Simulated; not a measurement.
Here is a calculation.

File input.yaml:

```yaml
crystal:
  lattice:
    - [0.0, 2.904612, 2.904612]
    - [2.904612, 0.0, 2.904612]
    - [2.904612, 2.904612, 0.0]
  atoms:
    - { symbol: Hg, position: [0.0, 0.0, 0.0] }
    - { symbol: Se, position: [0.5, 0.5, 0.5] }
hamiltonian:
  xc: blyp
  pseudopotentials: { kind: paw }
  dispersion: d3bj
kpoints:
  mp_grid: { grid: [8, 8, 8] }
scf:
  occupations: { method: fermi_dirac, width: 0.05 }
output:
  forces: true
  stress: true
  eigenvalues: true
relax:
  f_tol: 0.01
  max_steps: 40
  cell: { stress_tol: 0.05 }
```

Potentials or basis: built-in PAW.

The run is started by

```bash
$ dft run input.yaml --threads 2 --pin off --max-ram 5632MiB --backend cpu --events-out ev --progress --plain --runs-dir out
```

Problem. Estimate the relaxed cell.

Solution. a = 4.067 Å, b = 4.067 Å, c = 4.067 Å, α = 60.00°, β = 60.00°, γ = 60.00°.

Problem. Estimate the relaxed volume.

Solution. 23.79 Å³/atom.

Final structure:
```
Hg Se
1.0
     0.00000    2.87612    2.87612
     2.87612    0.00000    2.87612
     2.87612    2.87612    0.00000
Hg Se
1 1
Direct
  0.00000 0.00000 0.00000
  0.50000 0.50000 0.50000
```

Caveat: pairwise dispersion overbinds metals, which lowers pressure and volume; the PAW data sets come from PBE, with cores solved anew for the run's functional, which leaves a small shift of forces and pressure. The run has no spin-orbit coupling, so splittings on Hg are missing.

The BLYP+D3(BJ) cell relaxation behind this (2 atoms in its input) took 5.8 s of wall time on 2 threads of Arm Neoverse V1, with a peak memory of 0.34 GiB. The host was shared, and the program was a development build.
